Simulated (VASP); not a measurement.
# TlBr (Fm-3m) in VASP: notebook

One crystal, TlBr, is run at these levels: PBE, revPBE, PBEsol; tasks: single point.

All numbers are computed with VASP 6.6.1; they aren't measurements. Logs are shortened: lines on timing, memory, paths and dates and some standing lists are left out, and cuts for length are marked.

## 1. Starting point

Symmetry: Fm-3m, No. 225, cubic system. Conventional cell: a = 6.684 Å, b = 6.684 Å, c = 6.684 Å, α = 90.00°, β = 90.00°, γ = 90.00°. Tl (site symmetry m-3m) is surrounded by 6 Br at 3.34 Å. Around Br (site symmetry m-3m) lie 6 Tl at 3.34 Å.

The cell comes from a database or a generator and needn't be the stable form of this composition.

## 2. Single point, PBE

INCAR

```
ALGO = Fast
EDIFF = 1E-6
ENCUT = 520
GGA = PE
ISIF = 2
ISMEAR = 0
LASPH = True
LCHARG = False
LREAL = False
LWAVE = False
NBANDS = 17
NELM = 100
PREC = Accurate
SIGMA = 0.1
```

KPOINTS

```
k-points
0
Gamma
  4 4 4
```

POSCAR

```
TlBr
1.0
    0.0000000000      3.3420417635      3.3420417635
    3.3420417635      0.0000000000      3.3420417635
    3.3420417635      3.3420417635      0.0000000000
Tl Br
1 1
Direct
    0.0000000000      0.0000000000      0.0000000000
    0.5000000000      0.5000000000      0.5000000000
```

Potentials or basis: VASP PAW PBE potentials, release 64 (Tl_d, Br).

Command:

```sh
cat potpaw_PBE.64/Tl_d/POTCAR potpaw_PBE.64/Br/POTCAR > POTCAR
mpirun -np 1 vasp_std > vasp.out
```

OUTCAR:

```text
EDIFF = 1E-6
   ENCUT = 520
   GGA = PE
   ISIF = 2
   ISMEAR = 0
   LASPH = True
   LREAL = False
   NELM = 100
   PREC = Accurate

 ion  position               nearest neighbor table
   1  0.000  0.000  0.000-   2 3.34   2 3.34   2 3.34   2 3.34   2 3.34   2 3.34
   2  0.500  0.500  0.500-   1 3.34   1 3.34   1 3.34   1 3.34   1 3.34   1 3.34

  LATTYP: Found a face centered cubic cell.
 ALAT       =     6.6840835270

  Lattice vectors:

 A1 = (   0.0000000000,   3.3420417635,   3.3420417635)
 A2 = (   3.3420417635,   0.0000000000,   3.3420417635)
 A3 = (   3.3420417635,   3.3420417635,   0.0000000000)

Analysis of symmetry for initial positions (statically):
=====================================================================
 Subroutine PRICEL returns:
 Original cell was already a primitive cell.

 Routine SETGRP: Setting up the symmetry group for a
 face centered cubic supercell.

 Subroutine GETGRP returns: Found 48 space group operations
 (whereof 48 operations were pure point group operations)
 out of a pool of 48 trial point group operations.

The static configuration has the point symmetry O_h .

Analysis of symmetry for dynamics (positions and initial velocities):
=====================================================================
 Subroutine PRICEL returns:
 Original cell was already a primitive cell.

 Routine SETGRP: Setting up the symmetry group for a
 face centered cubic supercell.

 Subroutine GETGRP returns: Found 48 space group operations
 (whereof 48 operations were pure point group operations)
 out of a pool of 48 trial point group operations.

The dynamic configuration has the point symmetry O_h .

 Subroutine INISYM returns: Found 48 space group operations
 (whereof 48 operations are pure point group operations),
 and found     1 'primitive' translations

----------------------------------------------------------------------------------------

                                     Primitive cell

  volume of cell :      74.6562

  direct lattice vectors                    reciprocal lattice vectors
     0.000000000  3.342041764  3.342041764    -0.149609142  0.149609142  0.149609142
     3.342041764  0.000000000  3.342041764     0.149609142 -0.149609142  0.149609142
     3.342041764  3.342041764  0.000000000     0.149609142  0.149609142 -0.149609142

  length of vectors
     4.726360788  4.726360788  4.726360788     0.259130635  0.259130635  0.259130635

  position of ions in fractional coordinates (direct lattice)
     0.000000000  0.000000000  0.000000000
     0.500000000  0.500000000  0.500000000

  ion indices of the primitive-cell ions
   primitive index   ion index
                 1           1
                 2           2

----------------------------------------------------------------------------------------

 KPOINTS: k-points

Automatic generation of k-mesh.
 Grid dimensions read from file:
 generate k-points for:    4    4    4

 Generating k-lattice:

  Cartesian coordinates                     Fractional coordinates (reciprocal lattice)
    -0.037402285  0.037402285  0.037402285     0.250000000  0.000000000  0.000000000
     0.037402285 -0.037402285  0.037402285     0.000000000  0.250000000  0.000000000
     0.037402285  0.037402285 -0.037402285     0.000000000  0.000000000  0.250000000

  Length of vectors
     0.064782659  0.064782659  0.064782659

  Shift w.r.t. Gamma in fractional coordinates (k-lattice)
     0.000000000  0.000000000  0.000000000

 Subroutine IBZKPT returns following result:
 ===========================================

 Found      8 irreducible k-points:

 Following reciprocal coordinates:
            Coordinates               Weight
  0.000000  0.000000  0.000000      1.000000
  0.250000  0.000000  0.000000      8.000000
  0.500000  0.000000  0.000000      4.000000
  0.250000  0.250000  0.000000      6.000000
  0.500000  0.250000  0.000000     24.000000
 -0.250000  0.250000  0.000000     12.000000
  0.500000  0.500000  0.000000      3.000000
 -0.250000  0.500000  0.250000      6.000000
   k-points           NKPTS =      8   k-points in BZ     NKDIM =      8   number of bands    NBANDS=     17
   number of dos      NEDOS =    301   number of ions     NIONS =      2
   total plane-waves  NPLWV =  46656
   dimension x,y,z NGX =    36 NGY =   36 NGZ =   36
   dimension x,y,z NGXF=    72 NGYF=   72 NGZF=   72
   ions per type =               1   1
   NGX,Y,Z   is equivalent  to a cutoff of  12.66, 12.66, 12.66 a.u.
   NGXF,Y,Z  is equivalent  to a cutoff of  25.33, 25.33, 25.33 a.u.
 SYSTEM =  unknown system
   PREC   = accura    normal or accurate (medium, high low for compatibility)
   ISTART =      0    job   : 0-new  1-cont  2-samecut
   ICHARG =      2    charge: 1-file 2-atom 10-const
   ISPIN  =      1    spin polarized calculation?
   LNONCOLLINEAR =      F non collinear calculations
   LSORBIT =      F    spin-orbit coupling
   LASPH  =      T    aspherical Exc in radial PAW
   ENCUT  =  520.0 eV  38.22 Ry    6.18 a.u.   8.79  8.79  8.79*2*pi/ulx,y,z
   NELM   =    100;   NELMIN=  2; NELMDL= -5     # of ELM steps
   EDIFF  = 0.1E-05   stopping-criterion for ELM
   LREAL  =      F    real-space projection
   EDIFFG = 0.1E-04   stopping-criterion for IOM
   NSW    =      0    number of steps for IOM
   IBRION =     -1    ionic relax: 0-MD 1-quasi-New 2-CG
   NFREE  =      0    steps in history (QN), initial steepest desc. (CG)
   ISIF   =      2    stress and relaxation
   ISYM   =      2    0-nonsym 1-usesym 2-fastsym
   POTIM  = 0.5000    time-step for ionic-motion
   TEBEG  =    0.0;   TEEND  =   0.0 temperature during run
   PSTRESS=    0.0 pullay stress
   NELECT =      20.0000    total number of electrons
   NUPDOWN=      -1.0000    fix difference up-down
   EMIN   =  10.00;   EMAX   =-10.00  energy-range for DOS
   EFERMI =   0.00;   METHOD = LEGACY
   ISMEAR =     0;   SIGMA  =   0.10  broadening in eV -4-tet -1-fermi 0-gaus
   EFERMI_NEDOS =   21; number of points for ismear=-14 and -15
   IALGO  =     68    algorithm
   IMIX   =      4    mixing-type and parameters
     AMIX     =   0.40;   BMIX     =  1.00
     AMIX_MAG =   1.60;   BMIX_MAG =  1.00
  volume/ion in A,a.u.               =      37.33       251.90
  Fermi-wavevector in a.u.,A,eV,Ry     =   1.055349  1.994321 15.153658  1.113762
  Thomas-Fermi vector in A             =   2.190544
   LORBIT       =      0    0 simple, 1 ext, 2 COOP (PROOUT), +10 PAW based schemes
   GGA     = PE    functional components
   LHFCALC =     F    Hartree Fock is set to
   AEXX    =    0.0000 exact exchange contribution
   IVDW    =     0    specifies the selected vdW correction
   LEPSILON=     F    determine dielectric tensor
   LRPA    =     F    only Hartree local field effects (RPA)
 non-spin polarized calculation
 RMM-DIIS sequential band-by-band and
 Gauss-broadening in eV      SIGMA  =   0.10
  energy-cutoff  :      520.00
  volume of cell :       74.66
 maximum number of plane-waves:      2044
   NGX = 17   NGY = 17   NGZ = 17

 number of electron      20.0000001 magnetization

 Free energy of the ion-electron system (eV)
  ---------------------------------------------------
  ext. energy  EPLUGINS =         0.00000000
  ---------------------------------------------------
  free energy    TOTEN  =        -5.62699189 eV

  energy without entropy =       -5.62699189  energy(sigma->0) =       -5.62699189

 E-fermi :   1.8034     XC(G=0):  -8.0256

 val. band max:        1.3254298838   @ k =   0.5000   0.0000   0.0000
 cond. band min:       3.5027575614   @ k =   0.5000   0.0000   0.0000
 fundamental gap:      2.1773276776
 Fermi energy:         1.8033581975

 k-point     1 :       0.0000    0.0000    0.0000
  band No.  band energies     occupation
      1     -12.4492      2.00000
      2      -8.6702      2.00000
      3      -8.6702      2.00000
      4      -8.6702      2.00000
      5      -8.6609      2.00000
      6      -8.6609      2.00000
[... 9 lines left out ...]
     16       9.4813      0.00000
     17       9.9832      0.00000

 k-point     2 :       0.2500    0.0000    0.0000
  band No.  band energies     occupation
      1     -12.3747      2.00000
      2      -8.6783      2.00000
      3      -8.6783      2.00000
      4      -8.6700      2.00000
      5      -8.6538      2.00000
      6      -8.6538      2.00000
[... 9 lines left out ...]
     16      10.4491      0.00000
     17      12.6924      0.00000

 k-point     3 :       0.5000    0.0000    0.0000
  band No.  band energies     occupation
      1     -12.2973      2.00000
      2      -8.6935      2.00000
      3      -8.6935      2.00000
      4      -8.6710      2.00000
      5      -8.6394      2.00000
      6      -8.6394      2.00000
[... 9 lines left out ...]
     16      12.3678      0.00000
     17      12.3678      0.00000

 k-point     4 :       0.2500    0.2500    0.0000
  band No.  band energies     occupation
      1     -12.3667      2.00000
      2      -8.6787      2.00000
      3      -8.6580      2.00000
      4      -8.6525      2.00000
      5      -8.6513      2.00000
      6      -8.6513      2.00000
[... 9 lines left out ...]
     16      11.9902      0.00000
     17      12.0404      0.00000

 k-point     5 :       0.5000    0.2500    0.0000
  band No.  band energies     occupation
      1     -12.3079      2.00000
      2      -8.6742      2.00000
      3      -8.6679      2.00000
      4      -8.6488      2.00000
      5      -8.6360      2.00000
      6      -8.6198      2.00000
[... 9 lines left out ...]
     16      12.8394      0.00000
     17      12.9245      0.00000

 k-point     6 :      -0.2500    0.2500    0.0000
  band No.  band energies     occupation
      1     -12.3157      2.00000
      2      -8.6831      2.00000
      3      -8.6696      2.00000
      4      -8.6620      2.00000
      5      -8.6492      2.00000
      6      -8.6282      2.00000
[... 9 lines left out ...]
     16      11.5952      0.00000
     17      12.1868      0.00000

 k-point     7 :       0.5000    0.5000    0.0000
  band No.  band energies     occupation
      1     -12.3182      2.00000
      2      -8.6871      2.00000
      3      -8.6440      2.00000
      4      -8.6303      2.00000
      5      -8.6303      2.00000
      6      -8.5622      2.00000
[... 9 lines left out ...]
     16      13.1759      0.00000
     17      14.0959      0.00000

 k-point     8 :      -0.2500    0.5000    0.2500
  band No.  band energies     occupation
      1     -12.3003      2.00000
      2      -8.6678      2.00000
      3      -8.6601      2.00000
      4      -8.6601      2.00000
      5      -8.6302      2.00000
      6      -8.5823      2.00000
[... 9 lines left out ...]
     16      12.8129      0.00000
     17      14.1027      0.00000

------------------------ aborting loop because EDIFF is reached ----------------------------------------

  FORCE on cell =-STRESS in cart. coord.  units (eV):
  Direction    XX          YY          ZZ          XY          YZ          ZX
  --------------------------------------------------------------------------------------
  -------------------------------------------------------------------------------------
  Total        0.3342688      0.3342688      0.3342688      0.0000000      0.0000000     -0.0000000
  in kB        7.1736602      7.1736602      7.1736602      0.0000000      0.0000000     -0.0000000
  external PRESSURE =       7.1736602 kB  Pullay stress =       0.0000000 kB

 VOLUME and BASIS-vectors are now :
 -----------------------------------------------------------------------------
  energy-cutoff  :      520.00
  volume of cell :       74.66
      direct lattice vectors                 reciprocal lattice vectors
     0.000000000  3.342041764  3.342041764    -0.149609142  0.149609142  0.149609142
     3.342041764  0.000000000  3.342041764     0.149609142 -0.149609142  0.149609142
     3.342041764  3.342041764  0.000000000     0.149609142  0.149609142 -0.149609142

 POSITION                                       TOTAL-FORCE (eV/Angst)
 -----------------------------------------------------------------------------------
      0.00000      0.00000      0.00000         0.000000      0.000000     -0.000000
      3.34204      3.34204      3.34204         0.000000      0.000000      0.000000
 -----------------------------------------------------------------------------------
    total drift:                                0.000000      0.000000      0.000000

  FREE ENERGIE OF THE ION-ELECTRON SYSTEM (eV)
  ---------------------------------------------------
  free  energy   TOTEN  =        -5.6269918902 eV

  energy  without entropy=       -5.6269918902  energy(sigma->0) =       -5.62699189
```

Run time: 12 s. Hardware: 1 thread of Intel Xeon 6975P-C (Granite Rapids), shared host; peak memory 0.2 GiB.

Results:

| Property | Result |
| --- | --- |
| Free energy | -5.6270 eV |
| Pressure | 0.7 GPa |
| Band gap on the k mesh | 2.18 eV, direct |

Caveat: spin-orbit coupling is left out, which as a rule narrows the gap of such compounds by several tenths of an eV. PBE gaps usually lie below the measured ones, often by a third to a half.

## 3. Single point, revPBE

This run uses another cell than the first one, of 44.05 Å³/atom, 1.180 times its volume.

INCAR

```
  ALGO = Normal
  EDIFF = 1E-6
  ENCUT = 520
  GGA = RE
  ISIF = 2
  ISMEAR = 0
  LASPH = T
  LCHARG = F
  LREAL = F
  LWAVE = F
  NBANDS = 17
  NELM = 100
  PREC = Accurate
  SIGMA = 0.1
```

KPOINTS is that of step 2.

POSCAR

```
TlBr
1.0
    0.0000000000      3.5316084056      3.5316084056
    3.5316084056      0.0000000000      3.5316084056
    3.5316084056      3.5316084056      0.0000000000
Tl Br
1 1
Direct
    0.0000000000      0.0000000000      0.0000000000
    0.5000000000      0.5000000000      0.5000000000
```

Potentials or basis: VASP PAW PBE potentials, release 64 (Tl_d, Br).

Command:

```sh
cat potpaw_PBE.64/Tl_d/POTCAR potpaw_PBE.64/Br/POTCAR > POTCAR
mpirun -np 1 vasp_std > vasp.out
```

Run time: 15 s. Hardware: 1 thread of Intel Xeon 6975P-C (Granite Rapids), shared host; peak memory 0.24 GiB.

The run converged. Its results:

* Free energy: -5.2041 eV
* Pressure: -0.5 GPa
* Band gap on the k mesh: 2.79 eV, direct

Levels at points of the mesh, in eV from the valence-band top:
```
           k point  band 6  band 7  band 8  band 9  band 10  band 11  band 12  band 13  band 14  band 15
(0.00, 0.00, 0.00)   -9.86   -3.88   -0.92   -0.92    -0.92     5.94     5.94     5.94     8.19     8.57
(0.50, 0.00, 0.00)   -9.85   -4.35   -0.83   -0.83     0.00     2.79     4.46     4.46     9.10    10.77
(0.50, 0.50, 0.00)   -9.81   -3.62   -1.88   -1.29    -1.29     5.09     5.69     5.69     6.64    10.10
```

Caveat: the PAW data sets were made with another functional, which shifts forces and pressure a little; spin-orbit coupling is left out, which as a rule narrows the gap of such compounds by several tenths of an eV. A k mesh can miss the band edges.

## 4. Single point, PBEsol

INCAR

```
  PREC = Accurate
  ENCUT = 520
  EDIFF = 1E-7
  ISMEAR = 0
  SIGMA = 0.1
  LREAL = False
  LASPH = True
  NELM = 100
  ALGO = Normal
  ISIF = 2
  LWAVE = False
  LCHARG = True
  GGA = PS
  LELF = True
  LVHAR = True
  NBANDS = 17
  NELECT = 19.0
```

KPOINTS

```
regular mesh
0
Gamma
  4 4 4
```

POSCAR

```
TlBr
1.0
    0.0000000000      3.3420417635      3.3420417635
    3.3420417635      0.0000000000      3.3420417635
    3.3420417635      3.3420417635      0.0000000000
Tl Br
1 1
Direct
    0.0000000000      0.0000000000      0.0000000000
    0.5000000000      0.5000000000      0.5000000000
```

Command:

```sh
cat potpaw_PBE.64/Tl_d/POTCAR potpaw_PBE.64/Br/POTCAR > POTCAR
mpirun -np 1 vasp_std > vasp.out
```

It took 11 s on 1 thread of Intel Xeon 6975P-C (Granite Rapids), shared host; peak memory 0.2 GiB.

The run converged. Its results:

| Item | Value |
| --- | --- |
| Free energy | -6.4126 eV |
| Band gap on the k mesh | none (metal or under the smearing width) |

Levels at points of the mesh, in eV from the Fermi level:
| k point | band 6 | band 7 | band 8 | band 9 | band 10 | band 11 | band 12 | band 13 |
| --- | --- | --- | --- | --- | --- | --- | --- | --- |
| (0.00, 0.00, 0.00) | -8.70 | -2.74 | -0.77 | -0.77 | -0.77 | 7.70 | 7.70 | 7.70 |
| (0.50, 0.00, 0.00) | -8.68 | -3.77 | -0.63 | -0.63 | 0.94 | 3.82 | 5.71 | 5.71 |
| (0.50, 0.50, 0.00) | -8.63 | -2.43 | -1.86 | -1.20 | -1.20 | 6.53 | 7.35 | 7.35 |

Caveat: the k mesh is coarse (spacing up to 0.41 Å⁻¹), so the values aren't converged; the cell carries a net charge on a neutralising background, which shifts energy and pressure; the cell is charged against a uniform background, so pressure and absolute levels hang on convention; the PAW data sets were made with another functional, which shifts forces and pressure a little; an odd number of electrons without spin polarisation forces a metal; a magnetic or distorted state may lie lower. Spin-orbit coupling is left out, which matters for the levels of Tl.

## 5. Single point, PBE

INCAR

```
PREC = Accurate
ENCUT = 520
EDIFF = 1E-6
ISMEAR = 0
SIGMA = 0.01
LREAL = F
LASPH = T
NELM = 100
ALGO = Normal
ISIF = 2
LWAVE = F
LCHARG = F
GGA = PE
NBANDS = 17
```

KPOINTS

```
regular mesh
0
Gamma
  2 2 2
```

POSCAR is that of step 4.

Command:

```sh
cat potpaw_PBE.64/Tl_d/POTCAR potpaw_PBE.64/Br/POTCAR > POTCAR
mpirun -np 1 vasp_std > vasp.out
```

Run time: 7.6 s. Hardware: 1 thread of Intel Xeon 6975P-C (Granite Rapids), shared host; peak memory 0.2 GiB.

The run converged. Its results:

```yaml
Free_energy: -5.3487 eV
Pressure: 2.7 GPa
Band_gap_on_the_k_mesh: 2.09 eV, direct
```

Levels at points of the mesh, in eV from the valence-band top:
| k point | band 8 | band 9 | band 10 | band 11 | band 12 | band 13 |
| --- | --- | --- | --- | --- | --- | --- |
| (0.00, 0.00, 0.00) | -1.56 | -1.56 | -1.56 | 6.07 | 6.07 | 6.07 |
| (0.50, 0.00, 0.00) | -1.40 | -1.40 | 0.00 | 2.09 | 4.05 | 4.05 |
| (0.50, 0.50, 0.00) | -2.94 | -2.10 | -2.10 | 5.19 | 5.84 | 5.86 |

Caveat: the k mesh is coarse (spacing up to 0.81 Å⁻¹), so the values aren't converged; spin-orbit coupling is left out, which as a rule narrows the gap of such compounds by several tenths of an eV. As with any semilocal functional, this PBE gap is likely too small.

## 6. Overview

| level | cell | k mesh | smearing | mesh quality | gap on the mesh (eV) | pressure (GPa) |
| --- | --- | --- | --- | --- | --- | --- |
| PBE | Fm-3m, 37.33 Å³/atom | 4 × 4 × 4 | gaussian 0.1 eV | not flagged | 2.18 | 0.7 |
| revPBE | Fm-3m, 44.05 Å³/atom | 4 × 4 × 4 | gaussian 0.1 eV | not flagged | 2.79 | -0.5 |
| PBE | Fm-3m, 37.33 Å³/atom | 2 × 2 × 2 | gaussian 0.01 eV | coarse | 2.09 | 2.7 |

Alike in all rows: task single point; potentials or basis VASP PAW PBE potentials, release 64 (Tl_d, Br); no spin polarisation; cutoff (eV) 520.

Caveats: some runs use coarse meshes; spin-orbit coupling is left out, which as a rule narrows the gap of such compounds by several tenths of an eV; the PAW data sets were made with another functional, which shifts forces and pressure a little (some runs).

Absolute energies hang on the potentials; compare differences alone.
